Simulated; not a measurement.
A sound run on NiSe (P63/mmc), no spin polarisation (DFT, LDA, PAW with the program's default frozen-core files, scalar-relativistic):

```yaml
crystal:
  lattice:
    - [3.6613, 0.0, 0.0]
    - [-1.83065, 3.1707788109, 0.0]
    - [0.0, 0.0, 5.3562]
  atoms:
    - { symbol: Ni, position: [0.0, 0.0, 0.0] }
    - { symbol: Ni, position: [0.0, 0.0, 0.5] }
    - { symbol: Se, position: [0.3333333333, 0.6666666667, 0.25] }
    - { symbol: Se, position: [0.6666666667, 0.3333333333, 0.75] }
kpoints:
  mp_grid: { grid: [9, 9, 6] }
scf:
  occupations: { method: fermi_dirac, width: 0.05 }
  lower_state_search: "off"
hamiltonian:
  xc: lda
  pseudopotentials: { kind: paw }
output:
  forces: true
  stress: true
  eigenvalues: true
```

It converged in 8 iterations. The run has no spin polarisation. Pressure -10.06 GPa.

The input is then changed, output keys apart:

```diff
+  mixing: { algorithm: broyden, beta: 0.05, ndim: 8 }
```

Question: What happens?

Answer: The calculation finished and met its thresholds. Free energy -22314.3056 eV against -22314.3056 eV, cell moment 0.00 μB, pressure -10.06 GPa. The change did no harm here: the energy is that of the sound run to 1 meV per atom.
```
Engine: dft
Pseudopotentials: kind: paw
Pseudopotential: Ni, paw, valence charge 18, recommended cutoff 420 eV (normal), Ni.paw
Pseudopotential: Se, paw, valence charge 16, recommended cutoff 420 eV (normal), Se.paw
Functional definition: SPW92
  exchange = slater_x
  correlation = pw_c
Crystal: 4 atoms, lattice volume = 62.181 Å³
Basis set: ecut = 420 eV, 1193 PW (Γ)
Bands: 41, of which v1, the nominal top of the filled ones, is band 34 counted from 1 (33 counted from 0)
Symmetry: 24 space group operations
Space group: P63/mmc (ITA 194), of the structure as read, at distance tolerance 4.0e-5 Å
k-points: 48 of 486
Non-local potential: Ni, projectors of the file, l = 0: 3, l = 1: 2, l = 2: 3, l = 3: 1
Non-local potential: Se, projectors of the file, l = 0: 2, l = 1: 2, l = 2: 3, l = 3: 1
[...]
  atom   1  Ni    -0.00000000     0.00000000    -0.00000000
  atom   2  Ni    -0.00000000    -0.00000000     0.00000000
  atom   3  Se     0.00000000     0.00000000     0.00000000
  atom   4  Se    -0.00000000    -0.00000000     0.00000000
  max |Σ_I F_I| component: 4.63e-18 eV/Å
--- Stress (GPa, compression-positive) ---
       -8.705327       0.000000      -0.000000
        0.000000      -8.705327      -0.000000
       -0.000000      -0.000000     -12.762946
  P = ⅓ Tr σ = -10.0579 GPa (-100.579 kbar)
--- Band table (eV; the first three rows and the last of 48) ---
  k-point 0: bands = ["-88.6287", "-88.6243", "-49.4944", "-49.4834", "-49.4834", "-49.4784", "-49.4784", "-49.4399", "-34.9937", "-34.9937", "-34.9931", "-34.9931", "-34.9928", "-34.9928", "-34.9911", "-34.9911", "-34.9897", "-34.9895", "-1.9243", "0.3162", "6.4832", "9.2384", "9.2384", "10.7955", "11.4309", "11.4309", "11.6368", "11.6368", "12.3984", "12.3984", "12.4254", "12.4254", "13.4517", " …
  k-point 1: bands = ["-88.6284", "-88.6246", "-49.4907", "-49.4831", "-49.4831", "-49.4787", "-49.4787", "-49.4436", "-34.9936", "-34.9936", "-34.9931", "-34.9931", "-34.9928", "-34.9928", "-34.9912", "-34.9912", "-34.9897", "-34.9895", "-1.8181", "0.0856", "6.8900", "9.3269", "9.3269", "10.8198", "11.2034", "11.2034", "11.4813", "11.4813", "12.2140", "12.2140", "12.9704", "13.0153", "13.0153", " …
  k-point 2: bands = ["-88.6276", "-88.6254", "-49.4822", "-49.4822", "-49.4808", "-49.4796", "-49.4796", "-49.4536", "-34.9935", "-34.9935", "-34.9932", "-34.9932", "-34.9925", "-34.9925", "-34.9916", "-34.9916", "-34.9897", "-34.9895", "-1.5085", "-0.4458", "7.9328", "9.5883", "9.5883", "10.5110", "10.5659", "10.5659", "11.6223", "11.6223", "12.0388", "12.0388", "12.0974", "12.7266", "13.7473",  …
  k-point 47: bands = ["-88.6264", "-88.6264", "-49.4819", "-49.4819", "-49.4819", "-49.4819", "-49.4671", "-49.4671", "-34.9928", "-34.9928", "-34.9927", "-34.9927", "-34.9924", "-34.9924", "-34.9923", "-34.9923", "-34.9887", "-34.9887", "0.1320", "0.1320", "7.5608", "7.5608", "7.8483", "7.8483", "10.0681", "10.0681", "11.9237", "11.9237", "11.9365", "11.9365", "12.3195", "12.3195", "12.5522", "1 …
```

Run times: of two timed runs behind this (inputs of 4 atoms), the shorter needed 6 s of wall time and the longer 7.5 s, on 2 threads of Arm Neoverse N1. Launch command: `dft run input.yaml --threads 2 --pin off --max-ram 6144MiB --backend cpu --events-out ev --progress --plain --runs-dir out`. The hosts were shared with other jobs. The program was a development build.
